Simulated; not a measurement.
# Ca2MgWO6: which input changes reach the field gradients?

Cell: a COD entry, its atoms then relaxed with PBE in this cell.

```cif
data_Ca2MgWO6
_symmetry_space_group_name_H-M 'P2_1/c'
_symmetry_Int_Tables_number 14
_cell_length_a 5.4199
_cell_length_b 5.5479
_cell_length_c 9.4211
_cell_angle_alpha 90.000
_cell_angle_beta 125.028
_cell_angle_gamma 90.000
loop_
_atom_site_label
_atom_site_type_symbol
_atom_site_symmetry_multiplicity
_atom_site_Wyckoff_symbol
_atom_site_fract_x
_atom_site_fract_y
_atom_site_fract_z
Ca Ca 4 e 0.7640 0.9496 0.7523
Mg Mg 2 c 0.0000 0.5000 0.0000
W W 2 b 0.5000 0.0000 0.0000
O9 O 4 e 0.1682 0.1958 0.9550
O13 O 4 e 0.2575 0.7149 0.9494
O17 O 4 e 0.6493 0.9717 0.2407
```

One atom of each set is listed.

Reference run. Computed with an electronic-structure code: DFT, PBE, plane waves and PAW, scalar-relativistic, 420 eV cutoff, Γ-centred 5×4×3 k-points, Fermi–Dirac smearing 0.02 eV.

It gives V_zz (10²¹ V/m²) W -3.10 (η 0.68), Ca -2.15 (η 0.17), O13 -1.46 (η 0.46), among others. Each of these runs changes the input as listed (caps on SCF iterations aside):

A. magnetization: not typed → {spin_polarized: true, spin_orbit: true}; hamiltonian.pseudopotentials: {kind: paw} → {kind: nc}
B. hamiltonian.dispersion: not typed → d4
C. scf.eigensolver.kind: not typed → davidson; basis.precision: not typed → f64
D. hamiltonian.xc: pbe → r2scan; basis.ecutwfc: not typed → 700 eV

Task: Which of these changes matter for the gradients?

Result: 

```
run    W V_zz (η)   Ca V_zz (η)  O13 V_zz (η)  largest change of a gradient tensor, all atoms                                          note
  A             –             –             –                                               –  refused: 3 input errors — fix all and re-run
  B  -3.10 (0.68)  -2.15 (0.17)  -1.46 (0.46)                                            0.00                                     converged
  C  -3.10 (0.68)  -2.15 (0.17)  -1.46 (0.46)                                            0.00                                     converged
  D  -2.97 (0.77)  -2.22 (0.17)  -1.58 (0.58)                                            0.26                 converged; another functional
```

Run D moves them most, on O9 (V_zz from -1.29 to -1.44); against its own size the tensor moves most on O17 among sites above 0.3 (by 0.22, V_zz from 1.08 to 1.28). Run A holds spin-orbit coupling on scalar files.

Run D changes hamiltonian.xc, basis.ecutwfc together, so the table can't tell their shares apart.

On the reference run: Without spin–orbit coupling the gradients at and beside W can be off by some per cent, at some sites by more.

Timing: 4 of the runs behind this (inputs of 20 atoms) took 79 s to 4.1 min of wall time each, on one thread of AMD EPYC 7R43 (Zen 3). Launch command: `dft run input.yaml --threads 1 --pin off --max-ram 3072MiB --backend cpu --events-out ev --progress --plain --runs-dir out`. The hosts were shared with other jobs. The program was a development build.
